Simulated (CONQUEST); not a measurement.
Si:

```
Si
1.0
     3.84928    0.00000    0.00000
     0.00000    3.84928    0.00000
     0.00000    0.00000    5.44370
Si
4
Direct
  0.00000 0.00000 0.50000
  0.50000 0.50000 0.00000
  0.00000 0.50000 0.25000
  0.50000 0.00000 0.75000
```

| Property | Result |
| --- | --- |
| Program | CONQUEST 1.3 |
| Task | single point |
| Functional | PBE |
| Potentials or basis | PseudoDojo NC PBE, DZ, grid cutoff 120 Ha |
| k mesh | 7 × 7 × 5 |
| Occupations | fermi-dirac, width 0.05 eV |
| Spin | no spin polarisation |

On this cell: pressure 4.9 GPa; largest force zero by symmetry; band gap on the k mesh 0.98 eV.

The same run follows on a disturbed copy (atoms moved at random, drawn with an rms of 0.05 Å):

```
Si
1.0
     3.84928    0.00000    0.00000
     0.00000    3.84928    0.00000
     0.00000    0.00000    5.44370
Si
4
Direct
  0.00250 0.00997 0.49933
  0.50250 0.50997 0.99933
  0.49175 0.99598 0.74789
  0.99175 0.49598 0.24789
```

Task: What does the disturbed cell give?

Result: The energy moves by +15.7 meV/atom; pressure 5.1 GPa; largest force 0.917 eV/Å; band gap on the k mesh 0.58 eV.

Forces on the atoms (eV/Å):
```
Si  -0.568 -0.711 -0.086
Si  -0.568 -0.711 -0.086
Si   0.569  0.714  0.086
Si   0.569  0.714  0.086
```

Caveats: the atomic basis is small; an odd mesh through Γ misses points on the zone boundary, where band edges often lie; the basis of atomic orbitals isn't converged, which shifts pressures, moduli and gaps; the run breaks the cell's symmetry a little (some runs).

Run times: of two timed runs behind this (PBE single point), the shorter took 19 s of wall time and the longer 24 s, on one thread of Intel Xeon Platinum 8488C (Sapphire Rapids). Launch command: `Conquest`. The hosts were shared, so the times are rough.
